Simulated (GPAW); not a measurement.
The system is TiSe2.

```
Se Ti
1.0
     3.53600    0.00000    0.00000
    -1.76800    3.06227    0.00000
     0.00000    0.00000    6.00400
Se Ti
2 1
Direct
  0.66667 0.33333 0.74480
  0.33333 0.66667 0.25520
  0.00000 0.00000 0.00000
```

Base run:

| Quantity | Value |
| --- | --- |
| Program | GPAW 26.7.0 |
| Functional | LDA |
| Potentials or basis | the program's PAW data sets (release 1.2.1) made for this functional |
| Cutoff | 600 eV |
| Basis | pw |
| k mesh | 6 × 6 × 3 |
| Occupations | fermi-dirac, width 0.05 eV |
| Spin | spin-orbit coupling, no magnetisation |

Its results: pressure -4.8 GPa; largest force 0.232 eV/Å.

Question: The run is repeated on the same cell with these changes: functional from LDA to PW91; potentials or basis from the program's PAW data sets (release 1.2.1) made for this functional to PAW data sets generated in the run's folder for this functional. What comes out?

Answer: Pressure 1.3 GPa; largest force 0.109 eV/Å.

Caveats: spin-orbit coupling was added after a scalar SCF, so levels and gaps hold it while energy, forces, pressure and moments don't; this functional lacks dispersion, which binds the layers, so the pressure and a relaxed spacing across them are unreliable (some runs).

Wall time of the runs with 3 atoms in the input: LDA band structure, 48 s on one thread of AMD EPYC 7B13 (Zen 3); PW91 band structure, 53 s on one thread of Intel Xeon at 2.8 GHz (Skylake/Cascade Lake). The times give a sense of scale, and aren't a controlled comparison. The hosts were shared with other jobs, which can slow a run.
